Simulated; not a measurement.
## LiPt: pressure and energy less free atoms against volume scale

Periodic Kohn-Sham DFT of a crystal at fixed atoms, scaled to volume_scale times the given cell; pressure positive in compression, energy less spherical unpolarised free atoms, largest_vzz the field gradient of largest size among the nuclei. The results are calculated, by an electronic-structure code.

The cell before it is scaled or strained (space group P-6m2, No. 187):
```
CELL_PARAMETERS angstrom
2.72800 0.00000 0.00000
-1.36400 2.36250 0.00000
0.00000 0.00000 4.22600
ATOMIC_POSITIONS crystal
Li 0.00000 0.00000 0.50000
Pt 0.66667 0.33333 0.00000
```

Settings of every row: method all-electron LAPW; functional PBEsol; relativity scalar; k mesh 17x17x10; filling fermi-dirac; smearing width 0.03 eV; basis error target 0.5 meV/atom; nucleus gaussian.

Atom start moment: 0 on all atoms.

Limits: no spin-orbit coupling on heavy atoms.

```csv
row,volume scale,V (Å³/atom),pressure (GPa),energy less free atoms (eV/atom)
1,0.94,12.801,7.717,-5.0278
2,0.96,13.073,4.209,-5.0378
3,0.98,13.346,1.111,-5.0423
4,0.99,13.482,-0.301,-5.0426
5,1,13.618,?,?
6,1.01,13.754,-2.879,-5.0399
7,1.02,13.89,-4.053,-5.0369
8,1.04,14.163,-6.191,-5.0282
9,1.06,14.435,-8.079,-5.016
```

Question: what pressure and energy less free atoms should row 5 give?

Worked fit of pressure. Take u = (V_r/V)^(2/3) − 1 with V_r = 13.618 Å³ an atom, which is twice the finite (Eulerian) strain; such expansions in the strain, on which the Birch-Murnaghan equation of state is built, carry the rest volume and the bulk modulus. The shown rows have u = 0.04211, 0.0276, 0.01354, 0.00671, -0.0066, -0.0131, -0.02582, -0.0381. Least squares give pressure = −1.63 + 193.172 × u + 653.98 × u² + 688 × u³ GPa; a parabola predicts inner rows, each left out in turn, worse (root mean square 0.012 against 0.0057 GPa). The rows lie off it by 0.001, -0.005, 0.004, 0.003, -0.002, -0.003, 0.003, 0.000 (root mean square 0.003 GPa). The pressure vanishes at u = 0.0082, or V = 13.45 Å³ an atom, and there the bulk modulus at fixed shape and fractions is B = −V dP/dV = (2/3)(1 + u) dP/du = 137 GPa. Letting shape and atoms relax would as a rule lower it, by much in layered, chain or molecular crystals. The withheld row has u = 0, so the fit gives −1.63 + 193.172 × (0) + 653.98 × (0)² + 688 × (0)³ = -1.630 GPa.

The calculation gave -1.629 GPa. The fit lies 0.001 GPa (0.0063 % of the column's range) below it, one unit of the last digit.

Worked fit of energy less free atoms. Take u = (V_r/V)^(2/3) − 1 with V_r = 13.618 Å³ an atom, which is twice the finite (Eulerian) strain; such expansions in the strain, on which the Birch-Murnaghan equation of state is built, carry the rest volume and the bulk modulus. The shown rows have u = 0.04211, 0.0276, 0.01354, 0.00671, -0.0066, -0.0131, -0.02582, -0.0381. Least squares give energy less free atoms = −5.04179 − 0.207 × u + 12.557 × u² + 5.9 × u³ eV/atom; a parabola predicts inner rows, each left out in turn, worse (root mean square 0.0001 against 3.7e-05 eV/atom). All shown rows lie on it to the printed digit. Its lowest point lies at u = 0.0082, or V = 13.45 Å³ an atom, and the curvature there gives the bulk modulus at fixed shape and fractions, B = (4/9)(1 + u)² E″(u)/V = 137 GPa. Letting shape and atoms relax would as a rule lower it, by much in layered, chain or molecular crystals. The withheld row has u = 0, so the fit gives −5.04179 − 0.207 × (0) + 12.557 × (0)² + 5.9 × (0)³ = -5.0418 eV/atom.

The calculation gave -5.0418 eV/atom. The fit meets it to the printed digit.

Timing: 9 timed runs behind this (inputs of 2 atoms) took 79 s to 1.8 min of wall time each (median 85 s), on one thread of various Arm Neoverse and Intel Xeon processors. Launch command: `dft run input.yaml --threads 1 --pin off --max-ram 3072MiB --backend cpu --events-out ev --progress --plain --runs-dir out`. The hosts were shared, and the program was a development build.
